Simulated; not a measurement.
The system is CuO.

```xyz
8
Lattice="2.3418 -1.7113 0.0000 -1.4918 -1.7113 -5.0579 2.3418 5.1339 0.0000" Properties=species:S:1:pos:R:3 pbc="T T T"
Cu    0.0059   -0.6953   -4.8382
Cu    3.1860    2.4066   -0.2196
Cu    1.5778    2.0647   -2.6395
Cu    1.6140   -0.3534   -2.4183
O    -0.0539   -1.8744   -3.5775
O     1.3289    1.3158   -4.0093
O     0.1793   -0.6038   -1.7610
O     2.5875   -0.5489   -0.7679
```

Base run:

| Property | Result |
| --- | --- |
| Program | unnamed code |
| Functional | PBEsol |
| Potentials or basis | built-in PAW |
| Cutoff | 420 eV |
| Density cutoff | 1680 eV |
| k mesh | 9 × 5 × 5 |
| Occupations | fermi-dirac, width 0.05 eV |
| Spin | no spin polarisation |
| Hubbard terms | Cu d U = 5.3 eV |

Its results: band gap on the k mesh none (metal or under the smearing width); pressure 50.0 GPa; largest force 16.525 eV/Å.

**Question.** After a change of settings the same cell gave: band gap on the k mesh none (metal or under the smearing width); pressure 52.6 GPa; largest force 16.944 eV/Å. Which change was it?
A. functional from PBEsol to r2SCAN; cutoff from 420 eV to 500 eV; density cutoff from 1680 eV to 2000 eV
B. functional from PBEsol to LDA
C. hubbard terms from Cu d U = 5.3 eV to none; hubbard projectors from ortho-atomic (the default) to none
D. functional from PBEsol to LDA; hubbard terms from Cu d U = 5.3 eV to Cu d U = 4.5 eV

**Answer.** A.

Caveats: the pressure on the cell as given is tens of GPa; the run has no spin polarisation; U without spin polarisation on a metal has little footing; the PAW data sets come from PBE, with cores solved anew for the run's functional, which leaves a small shift of forces and pressure; forces of over 1 eV/Å show positions far from the minimum, so gaps and moduli don't describe the material at rest.

Not every run made on this cell is shown here.

Wall time of the runs with 8 atoms in the input: LDA band structure, 32 s; PBEsol band structure, 36 s; LDA+U band structure (2 runs), 41 to 54 s each; PBEsol+U band structure, 53 s; r2SCAN+U band structure (2 runs), 74 to 77 s each. They ran on 4 threads of various AMD EPYC and Arm Neoverse processors. Launch command: `dft run input.yaml --threads 4 --pin off --max-ram 11264MiB --backend cpu --events-out ev --progress --plain --runs-dir out`. The times give a sense of scale, and aren't a controlled comparison. The hosts were shared, and the program was a development build.
